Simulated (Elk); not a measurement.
## NiS: levels along high-symmetry lines

```
Ni S
1.0
     3.43867    0.00000    0.00000
    -1.71934    2.97798    0.00000
     0.00000    0.00000    5.18159
Ni S
2 2
Direct
  0.00000 0.00000 0.50000
  0.00000 0.00000 0.00000
  0.33333 0.66667 0.75000
  0.66667 0.33333 0.25000
```

Atoms are numbered in the order listed.

Structure from Materials Project entry mp-594 (possibly hypothetical), not relaxed further.

Spin polarisation is left out, and whether a magnetic state lies lower isn't shown here.

Computed with Elk 11.2.3 with local patches, DFT, PBE, all-electron APW+lo, Dirac cores, scalar-relativistic bands.

Numerical set-up: a Γ-centred 11×11×7 k mesh, Fermi–Dirac smearing of 0.0272 eV, R·Kmax = 8 on the mean sphere radius, lmax = 10, no spin polarisation; Elk's stock basis has no local orbital for empty d or f shells, so empty levels can lie too high; no run of a second program bears this one out, and levels, gaps and moments can depend on Elk's basis and start.

Points in fractions of the reciprocal vectors of this cell: Γ (0, 0, 0), M (0.5, 0, 0), K (0.333, 0.333, 0), A (0, 0, 0.5), L (0.5, 0, 0.5), H (0.333, 0.333, 0.5). The path joins them by straight lines in the order Γ–M–K–Γ–A–L–H–A–L; legs that retrace an earlier one aren't tabulated. Energies are in eV from the Fermi level.

Question: Is there a gap?

Answer: None at this level of theory (metallic, semimetallic, or a small gap that the functional closes).

Question: List the levels between -20 and 10 eV at the symmetry points.

Answer: 
Γ: -15.97, -13.47, -7.84, -4.99 (×2), -3.30, -2.57 (×2), -2.34 (×2), -1.72 (×2), -1.43 (×2), -0.77, -0.29, 1.54 (×2), 3.49, 4.46, 6.83 (×2)
M: -13.94, -13.57, -7.75, -5.66, -5.02, -4.99, -4.86, -4.02, -3.37, -1.81 (×2), -1.80, -1.75, -1.42, -1.27, -0.75, 0.69, 1.64, 4.68, 4.84, 5.22, 6.26
K: -13.57 (×2), -7.52, -6.09 (×2), -4.81 (×2), -4.48, -2.47, -1.86 (×2), -1.58 (×2), -1.41, -0.73 (×2), -0.19 (×2), 3.08, 7.66, 8.81 (×2), 9.15, 9.59 (×2)
A: -14.99 (×2), -4.95 (×2), -4.18 (×4), -2.12 (×4), -1.58 (×2), 0.57 (×4), 5.34 (×2), 7.53 (×4), 9.51 (×2)
L: -13.71 (×2), -7.55 (×2), -4.51 (×2), -4.25 (×2), -2.33 (×2), -1.69 (×2), -1.57 (×2), -0.36 (×2), 0.42 (×2), 3.72 (×2), 6.91 (×2)
H: -13.53 (×2), -6.69 (×2), -6.32 (×2), -4.26 (×2), -2.01 (×2), -1.93 (×2), -1.38 (×2), -1.24 (×2), 1.41 (×2), 5.85 (×2), 6.44 (×2), 9.45 (×2)

The Elk run behind this (4 atoms in its input) needed 2.8 min on one thread (processor not recorded).
